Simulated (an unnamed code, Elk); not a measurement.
**TlBr at several volumes, all electrons**

```xyz
2
Lattice="3.9700 0.0000 0.0000 0.0000 3.9700 0.0000 0.0000 0.0000 3.9700" Properties=species:S:1:pos:R:3 pbc="T T T"
Tl    0.0000    0.0000    0.0000
Br    1.9850    1.9850    1.9850
```

Atoms are numbered in the order listed.

The cell is COD entry 9008793, as deposited and not checked against the literature; nothing was relaxed. It is an old determination, and later ones may differ.

No spin–orbit coupling, which matters for the heavy atoms here.

The calculation used DFT, PBE, all-electron APW+lo, Dirac cores, scalar-relativistic bands (Elk 11.2.3 with local patches).

Sampling and basis: a Γ-centred 6×6×6 k mesh, Fermi–Dirac smearing of 0.0136 eV, R·Kmax = 8 on the mean sphere radius, lmax = 10, no spin polarisation; the unnamed code's LAPW agrees with Elk's plain run of this crystal within 0.15 eV in the gap (where the two part, Elk's levels and gaps are left out).

Sphere radii are held at Tl 2.80, Br 2.40 bohr in all runs.

```json
{"run": "V/V(cell) = 0.96", "gap on the k mesh (eV)": "1.73", "sphere charge Tl1 (e)": "79.417", "sphere charge Br2 (e)": "33.478"}
{"run": "V/V(cell) = 0.98", "gap on the k mesh (eV)": "1.79", "sphere charge Tl1 (e)": "79.407", "sphere charge Br2 (e)": "33.474"}
{"run": "V/V(cell) = 1", "gap on the k mesh (eV)": "1.84", "sphere charge Tl1 (e)": "79.398", "sphere charge Br2 (e)": "33.470"}
{"run": "V/V(cell) = 1.02", "gap on the k mesh (eV)": "1.90", "sphere charge Tl1 (e)": "79.390", "sphere charge Br2 (e)": "33.467"}
{"run": "V/V(cell) = 1.04", "gap on the k mesh (eV)": "1.95", "sphere charge Tl1 (e)": "79.383", "sphere charge Br2 (e)": "33.464"}
```

Wall-clock with 2 atoms in the input: unnamed code, 15 s, on one thread of Arm Neoverse V2 (where recorded). Time covers all that its run computed. The unnamed code was a development build.
